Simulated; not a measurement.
# MnPt (P4/mmm): notebook

Runs on MnPt. Level: PBEsol. Tasks: relaxation of cell and atoms.

Everything below comes from runs of the program. Logs are shortened: lines on timing, memory, paths and dates and some standing lists are left out, and cuts for length are marked.

## (1) The crystal as given

It takes space group P4/mmm (No. 123, tetragonal). Conventional cell: a = 2.830 Å, b = 2.830 Å, c = 3.660 Å, α = 90.00°, β = 90.00°, γ = 90.00°. Pt (site symmetry 4/mmm) is surrounded by 8 Mn at 2.71 Å and 4 Pt at 2.83 Å. Mn (site symmetry 4/mmm) has 8 Pt at 2.71 Å and 4 Mn at 2.83 Å as nearest neighbours.

## (2) Relaxation of cell and atoms, PBEsol, collinear spin, ferromagnetic start

input.yaml reads:

```yaml
crystal:
  lattice:
    - [2.83, 0.0, 0.0]
    - [0.0, 2.83, 0.0]
    - [0.0, 0.0, 3.66]
  atoms:
    - { symbol: Pt, position: [0.5, 0.5, 0.5] }
    - { symbol: Mn, position: [0.0, 0.0, 0.0], spin: 4.0 }
kpoints:
  mp_grid: { grid: [9, 9, 7] }
scf:
  occupations: { method: fermi_dirac, width: 0.05 }
hamiltonian:
  xc: pbesol
  pseudopotentials: { kind: all_electron, lapw: { basis_error: 0.001 } }
magnetization:
  spin_polarized: true
output:
  forces: true
  stress: true
relax:
  f_tol: 0.01
  max_steps: 60
  cell: {}
```

Potentials or basis: all-electron LAPW, scalar-relativistic.

The run is started by

```bash
$ dft run input.yaml --threads 2 --pin off --max-ram 6144MiB --backend cpu --events-out ev --progress --plain --runs-dir out
```

What it wrote:

```text
Warning: RAYON_NUM_THREADS=2 ignored (pool sized by the plan → 2); use --threads N
The last accepted step is kept in <dir> (removed where the run ends without a failure and the disk answers)
LAPW: plane waves up to 8.653 Å⁻¹, error target 1.0e-3 eV per atom; small_component_spin mean_spin; Mn in spheres of 1.275 Å, 15 of its electrons in bands, Dirac shells []; Pt in spheres of 1.355 Å, 42 of its electrons in bands, Dirac shells [] (how accurate: hamiltonian.pseudopotentials.lapw.basis_error, Limitations)
Engine: dft, x86_64-unknown-linux-gnu
Pseudopotentials: kind: all_electron
Pseudopotential: Pt, LAPW, valence charge 42, lapw/all_electron/scalar/gaussian/Pt, Koelling and Harmon's equation, gaussian nucleus
Pseudopotential: Mn, LAPW, valence charge 15, lapw/all_electron/scalar/gaussian/Mn, Koelling and Harmon's equation, gaussian nucleus
Functional definition: PBEsol
  exchange = pbesol_x
  correlation = pbesol_c
Crystal: 2 atoms, lattice volume = 29.313 Å³
Basis set: ecut = 285.2613205169614 eV, 311 PW (Γ), exchange–correlation at level 2
Bands: 37, of which v1, the nominal top of the filled ones, is band 29 counted from 1 (28 counted from 0)
Symmetry: 16 space group operations
Space group: P4/mmm (ITA 123), of the structure as read, at distance tolerance 3.1e-5 Å
Magnetic group: BNS 123.339 (UNI 999), of the structure as read, at distance tolerance 3.1e-5 Å
k-points: 60 of 567
Non-local potential: Pt, projectors of the file, none
Non-local potential: Mn, projectors of the file, none
Initial density: superposition of atomic densities (chi_scale 0.1, normalization cell)
Starting moments: Σ|m| = 4 μB on 1 of 2 sites
Initial wavefunctions: plane waves of lowest kinetic energy (no species holds an atomic orbital)
Functional: x = pbesol(κ = 0.804, μ = 0.12345679012345678), c = pbesol(β = 0.046)
iter 1 solved again at ethr=4.64e-3 eV; its pass at ethr=1.00e-1 eV (dr2=2.64e0 eV) is discarded
SCF iter   1: F=—  HF=-532317.792043 eV  |F-HF|=—  |Δ(HF+E_count)|=         —  Δρ=4.49e-2 (↑2.74e-2 ↓4.49e-2)  dr2=2.64e0  dr2_m=3.77e-2  M=3.624 μB ∫|m|=3.681 μB  β_m=0.30  ethr=4.64e-3  ⟨swp⟩=2.0  Hψ=28322  notcnv=0
Mixer restart at iter 1: flushing history
preconditioner: auto → Kerker (q_TF=auto, 3.048 Å⁻¹)  [metal: Δε(μ)=0.009 eV  Ē_g=10.970 eV  σ=0.050 eV  W_gap=0.04  n_scr=14 (ndim 8)  ℏωp=28.3 eV  f_vac=0.000  D(μ)=2.94/eV (n_scr^D=36)]
spin=Collinear: Kerker preconditioning applied to the charge; magnetization (m = ρ↑ − ρ↓) channel mixes plain (no charge-response kernel on spin).
iter 2 solved again at ethr=5.87e-5 eV; its pass at ethr=4.64e-3 eV (dr2=3.35e-2 eV) is discarded
SCF iter   2: F=—  HF=-532316.661178 eV  |F-HF|=—  |Δ(HF+E_count)|=    1.13e0  Δρ=1.00e-2 (↑7.04e-3 ↓1.00e-2)  dr2=3.35e-2  dr2_m=9.06e-3  M=3.993 μB ∫|m|=4.034 μB  β_m=0.28  ethr=5.87e-5  ⟨swp⟩=2.0  Hψ=22233  notcnv=0  defer=1
SCF iter   3: F=—  HF=-532316.643808 eV  |F-HF|=—  |Δ(HF+E_count)|=         —  Δρ=9.95e-3 (↑3.72e-3 ↓9.95e-3)  dr2=3.88e-2  dr2_m=6.76e-3  M=4.069 μB ∫|m|=4.121 μB  β_m=0.28  ethr=5.87e-5  ⟨swp⟩=2.0  Hψ=13165  notcnv=0
Mixer restart at iter 3: flushing history
the basis was enlarged: its passes take 1.8 MiB over the memory plan, 2 of 2 planned eigensolver slots
SCF iter   4: F=—  HF=-532316.639675 eV  |F-HF|=—  |Δ(HF+E_count)|=   4.13e-3  Δρ=7.73e-3 (↑3.09e-3 ↓7.73e-3)  dr2=2.12e-2  dr2_m=4.58e-3  M=4.091 μB ∫|m|=4.149 μB  β_m=0.60  ethr=5.87e-5  ⟨swp⟩=2.0  Hψ=12404  notcnv=0
SCF iter   5: F=—  HF=-532316.646236 eV  |F-HF|=—  |Δ(HF+E_count)|=         —  Δρ=2.30e-3 (↑1.23e-3 ↓2.30e-3)  dr2=4.35e-3  dr2_m=2.27e-4  M=4.118 μB ∫|m|=4.199 μB  β_m=0.64  ethr=3.72e-5  ⟨swp⟩=2.1  Hψ=12544  notcnv=0
Mixer restart at iter 5: flushing history
SCF iter   6: F=—  HF=-532316.645043 eV  |F-HF|=—  |Δ(HF+E_count)|=   1.19e-3  Δρ=8.57e-4 (↑6.49e-4 ↓8.57e-4)  dr2=5.46e-4  dr2_m=3.51e-5  M=4.135 μB ∫|m|=4.217 μB  β_m=0.59  ethr=7.63e-6  ⟨swp⟩=2.0  Hψ=12555  notcnv=0
SCF iter   7: F=—  HF=-532316.644924 eV  |F-HF|=—  |Δ(HF+E_count)|=   1.20e-4  Δρ=8.15e-4 (↑5.44e-4 ↓8.15e-4)  dr2=7.82e-4  dr2_m=1.04e-5  M=4.130 μB ∫|m|=4.213 μB  β_m=0.73  ethr=9.58e-7  ⟨swp⟩=2.0  Hψ=12555  notcnv=0
SCF iter   8: F=—  HF=-532316.645015 eV  |F-HF|=—  |Δ(HF+E_count)|=   9.13e-5  Δρ=3.27e-4 (↑2.79e-4 ↓3.27e-4)  dr2=1.24e-4  dr2_m=9.73e-7  M=4.133 μB ∫|m|=4.216 μB  β_m=0.61  ethr=9.58e-7  ⟨swp⟩=2.0  Hψ=12555  notcnv=0
[... 98 lines left out ...]
Basis set: ecut = 287.87761123097476 eV, 311 PW (Γ), exchange–correlation at level 2
iter 1 solved again at ethr=3.45e-9 eV; its pass at ethr=1.00e-1 eV (dr2=1.97e-6 eV) is discarded
SCF iter   1: F=—  HF=-532316.676283 eV  |F-HF|=—  |Δ(HF+E_count)|=         —  Δρ=3.95e-5 (↑3.51e-5 ↓3.95e-5)  dr2=1.44e-6  dr2_m=1.01e-7  M=4.352 μB ∫|m|=4.402 μB  β_m=0.65  ethr=3.45e-9  ⟨swp⟩=4.9  Hψ=25460  notcnv=0
preconditioner: auto → none  [metal: Δε(μ)=0.017 eV  Ē_g=11.519 eV  σ=0.050 eV  W_gap=0.09  n_scr=2 (ndim 8)  ℏωp=28.5 eV  f_vac=0.000  D(μ)=1.14/eV (n_scr^D=6)]
SCF iter   2: F=—  HF=-532316.676282 eV  |F-HF|=—  |Δ(HF+E_count)|=   1.14e-6  Δρ=2.48e-5 (↑1.65e-5 ↓2.48e-5)  dr2=8.00e-7  dr2_m=1.68e-8  M=4.352 μB ∫|m|=4.402 μB  β_m=0.36  ethr=2.53e-9  ⟨swp⟩=3.0  Hψ=13414  notcnv=0
SCF iter   3: F=—  HF=-532316.676284 eV  |F-HF|=—  |Δ(HF+E_count)|=   1.97e-6  Δρ=1.49e-5 (↑5.46e-6 ↓1.49e-5)  dr2=1.12e-7  dr2_m=1.97e-8  M=4.352 μB ∫|m|=4.402 μB  β_m=0.52  ethr=1.40e-9  ⟨swp⟩=3.0  Hψ=13472  notcnv=0
SCF iter   4: F=—  HF=-532316.676287 eV  |F-HF|=—  |Δ(HF+E_count)|=   3.07e-6  Δρ=1.38e-5 (↑3.81e-6 ↓1.38e-5)  dr2=1.10e-7  dr2_m=1.25e-8  M=4.352 μB ∫|m|=4.402 μB  β_m=0.76  ethr=1.96e-10  ⟨swp⟩=3.0  Hψ=13576  notcnv=0
iter 5 solved again at ethr=5.13e-12 eV; its pass at ethr=1.93e-10 eV (dr2=2.92e-9 eV) is discarded
SCF iter   5: F=—  HF=-532316.676290 eV  |F-HF|=—  |Δ(HF+E_count)|=   2.95e-6  Δρ=6.68e-6 (↑6.68e-6 ↓5.64e-6)  dr2=2.92e-9  dr2_m=9.00e-9  M=4.352 μB ∫|m|=4.402 μB  β_m=0.78  ethr=5.13e-12  ⟨swp⟩=2.0  Hψ=22461  notcnv=0
SCF iter   6: F=—  HF=-532316.676290 eV  |F-HF|=—  |Δ(HF+E_count)|=   3.26e-9  Δρ=1.67e-6 (↑1.27e-6 ↓1.67e-6)  dr2=3.32e-9  dr2_m=7.52e-11  M=4.352 μB ∫|m|=4.402 μB  β_m=0.66  ethr=7.47e-12 (applied; sched 5.13e-12)  ⟨swp⟩=3.0  Hψ=13604  notcnv=0
SCF iter   7: F=-532316.676290 eV  HF=-532316.676290 eV  |F-HF|=3.32e-8  |Δ(HF+E_count)|=   6.05e-9  Δρ=3.44e-6 (↑1.88e-6 ↓3.44e-6)  dr2=1.45e-8  dr2_m=2.11e-10  M=4.352 μB ∫|m|=4.402 μB  ethr=7.41e-12 (applied; sched 5.13e-12)  ⟨swp⟩=3.0  Hψ=13483  notcnv=0
SCF 7 converged in 7 iterations: F = -532316.676290 eV  dr2 = 1.45e-8
relax step   7: F+E_penalty+E_count = -532316.67629030 eV  Δ(F+E_penalty+E_count) = -1.005e-5 eV  max|allowed force component| = 2.860e-30 eV/Å  Δτ_max = 0.0000 Å  P = +0.000 GPa  Ω = 28.914 Å³  (7 SCF iters, accepted)
Basis set: ecut = 287.87761123097476 eV, 313 PW (Γ), exchange–correlation at level 2
iter 1 solved again at ethr=2.06e-11 eV; its pass at ethr=1.00e-1 eV (dr2=1.18e-8 eV) is discarded
SCF iter   1: F=—  HF=-532316.676346 eV  |F-HF|=—  |Δ(HF+E_count)|=         —  Δρ=8.64e-6 (↑8.64e-6 ↓5.14e-6)  dr2=3.77e-9  dr2_m=1.48e-9  M=4.352 μB ∫|m|=4.402 μB  β_m=0.65  ethr=2.06e-11  ⟨swp⟩=6.1  Hψ=38573  notcnv=0  reapply=114
preconditioner: auto → none  [metal: Δε(μ)=0.016 eV  Ē_g=11.520 eV  σ=0.050 eV  W_gap=0.08  n_scr=2 (ndim 8)  ℏωp=28.5 eV  f_vac=0.000  D(μ)=1.14/eV (n_scr^D=6)]
iter 2 solved again at ethr=1.00e-12 eV; its pass at ethr=6.62e-12 eV (dr2=3.69e-10 eV) is discarded
SCF iter   2: F=—  HF=-532316.676346 eV  |F-HF|=—  |Δ(HF+E_count)|=   1.03e-7  Δρ=3.04e-6 (↑3.04e-6 ↓1.80e-6)  dr2=3.69e-10  dr2_m=1.96e-10  M=4.352 μB ∫|m|=4.402 μB  β_m=0.56  ethr=4.80e-12 (applied; sched 1.00e-12)  ⟨swp⟩=2.0  Hψ=22135  notcnv=0
SCF iter   3: F=-532316.676346 eV  HF=-532316.676346 eV  |F-HF|=2.21e-9  |Δ(HF+E_count)|=   1.22e-8  Δρ=1.37e-6 (↑1.37e-6 ↓1.30e-6)  dr2=1.32e-9  dr2_m=5.83e-11  M=4.352 μB ∫|m|=4.402 μB  ethr=6.73e-12 (applied; sched 1.00e-12)  ⟨swp⟩=2.0  Hψ=12548  notcnv=0
SCF 8 converged in 3 iterations: F = -532316.676346 eV  dr2 = 1.32e-9
relax step   8: F+E_penalty+E_count = -532316.67634593 eV  Δ(F+E_penalty+E_count) = -5.563e-5 eV  max|allowed force component| = 5.621e-30 eV/Å  Δτ_max = 0.0000 Å  P = +0.001 GPa  Ω = 28.914 Å³  stress off target by 5.36e-3 GPa  SCF on the basis re-selected at this cell (its energy is not comparable with the rows above)  (3 SCF iters)
basis re-selected at this cell: Δ(F+E_penalty+E_count) = -5.563e-5 eV, ΔP = +0.000 GPa vs the last step (what re-selecting the basis moved, after the strain that the cell walked since its last selection, with what the two solves' SCF thresholds leave and, on support functions, any second-order correction that the steps lacked; it is no measure of the basis error at this ecutwfc). The dense FFT grid was sized anew with the basis: this SCF ran on 18×18×20 points, the steps before it on 16×16×24, so part of this shift can come from that change (see relax.cell in the input reference). This SCF's stress stands 5.36e-3 GPa from its target on what of the cell is left free (relax.cell.stress_tol is 5.00e-2 GPa) and its largest allowed force component is 5.62e-30 eV/Å (relax.f_tol is 1.00e-2 eV/Å): within both
SCF converged after 3 iterations
Magnetization: 4.3523 μB (30.6762 up, 26.3238 down)
Absolute magnetization: 4.4023 μB (∫|ρ↑−ρ↓|)
Spin contamination: 0.0694 ħ² per cell (⟨S²⟩ above its minimum at these occupations)
Per-site moments (μB) at R_I (Å): [(0.45548305619279006, 1.3488414260083836), (3.817654322000731, 1.2695335735786641)]
Free energy (F): -532316.676346 eV
Harris-Foulkes:  -532316.676346 eV  (|F-HF|=2.21e-9)
Internal energy: -532316.667478 eV  (E = F + TS)
E sigma→0 (E₀):  -532316.671912 eV
Entropy (-TS):   -0.008868 eV (-4.434 meV/atom)
Fermi energy:    22.730568 eV
--- Per-component energies (eV) ---
  E_band       = -3691.254332
  E_kinetic    = 600573.612531
  E_xc         = -10948.242388
  E_electrostatic = -1121942.037621  (all electrons and nuclei)
  E_smearing   = -0.008868  (= −TS)
  E_closure    = 0.000000  (closes the sum)
  E_atoms      = -532299.142757  (free atoms, spherical and without spin; not in F)
  Σ components = -532316.676346   (vs F -532316.676346, Δ=0.00e0)
  Basis errors (estimates in eV, not in F): energy 2.7e-4 per atom: plane waves 2.3e-4 (1.3e-4 summed), levels above the bands 1.8e-88, relativity 4.1e-8, radial functions 3.7e-5, core shells 2.5e-7; eigenvalues (radial functions only) 2.4e-6; not estimated: angular momenta, meshes, grids; target (lapw.basis_error) 1.0e-3; muffin-tin radii Mn 1.270 Å, Pt 1.349 Å
--- Forces (eV/Å), atoms counted from 1 ---
  atom   1  Pt    -0.00000000     0.00000000    -0.00000000
  atom   2  Mn     0.00000000     0.00000000    -0.00000000
  max |Σ_I F_I| component: 1.08e-29 eV/Å
--- Stress (GPa, compression-positive) ---
        0.003519      -0.000000      -0.000000
       -0.000000       0.003519      -0.000000
       -0.000000      -0.000000      -0.005356
  P = ⅓ Tr σ = 0.0006 GPa (0.006 kbar)
--- Relaxed structure (7 steps of the walk, 6 accepted, 1 SCFs on fresh bases) ---
  F+E_penalty+E_count = -532316.67634593 eV   max|allowed force component| = 5.621e-30 eV/Å   (the final SCF, on the basis selected at the relaxed cell)
  cell:  # Å, volume = 28.9139 Å³
    - [2.9015069253638064, 2.6515522819371142e-34, 0.0]
    - [2.6515522819371142e-34, 2.9015069253638064, 0.0]
    - [0.0, 0.0, 3.4344660717096693]
  atoms:
    - { symbol: Pt, position: [0.5, 0.5, 0.5000000000000001] }
    - { symbol: Mn, position: [-8.165158215803603e-34, -2.7008955713027706e-34, 0.0] }
```

It took 2.4 min on 2 threads of Intel Xeon Platinum 8375C at 2.90GHz (Ice Lake), shared host; peak memory 0.67 GiB.

What came out:

```
Free energy                            : -532316.6763 eV
Relaxed volume                         : 14.46 Å³/atom
Relaxed cell                           : a = 2.902 Å, b = 2.902 Å, c = 3.434 Å, α = 90.00°, β = 90.00°, γ = 90.00°
Space group after relaxing (to 0.05 Å) : P4/mmm (No. 123)
Energy gained by relaxing              : 15.7 meV/atom
Ionic steps                            : 7
Pressure after relaxing                : 0.0 GPa
Net moment                             : 4.35 μB per cell
Absolute moment                        : 4.40 μB per cell
Site moments                           : Pt +0.46; Mn +3.82 μB
```

Step by step:
| step | energy change (eV) | largest force (eV/Å) | volume (Å³) |
| --- | --- | --- | --- |
| 1 | 0.0000 | 0.0000 | 29.31 |
| 2 | -0.0145 | 0.0000 | 28.28 |
| 3 | -0.0224 | 0.0000 | 28.64 |
| 4 | -0.0308 | 0.0000 | 28.93 |
| 5 | -0.0314 | 0.0000 | 28.90 |
| 6 | -0.0314 | 0.0000 | 28.91 |
| 7 | -0.0314 | 0.0000 | 28.91 |

Final structure:
```cif
data_structure
_symmetry_space_group_name_H-M 'P 1'
_symmetry_Int_Tables_number 1
_cell_length_a 2.9015
_cell_length_b 2.9015
_cell_length_c 3.4345
_cell_angle_alpha 90.000
_cell_angle_beta 90.000
_cell_angle_gamma 90.000
_cell_volume 28.91
loop_
_atom_site_label
_atom_site_type_symbol
_atom_site_fract_x
_atom_site_fract_y
_atom_site_fract_z
_atom_site_occupancy
Pt1 Pt 0.50000 0.50000 0.50000 1
Mn1 Mn 0.00000 0.00000 0.00000 1
```

[end of part 1 of 2]
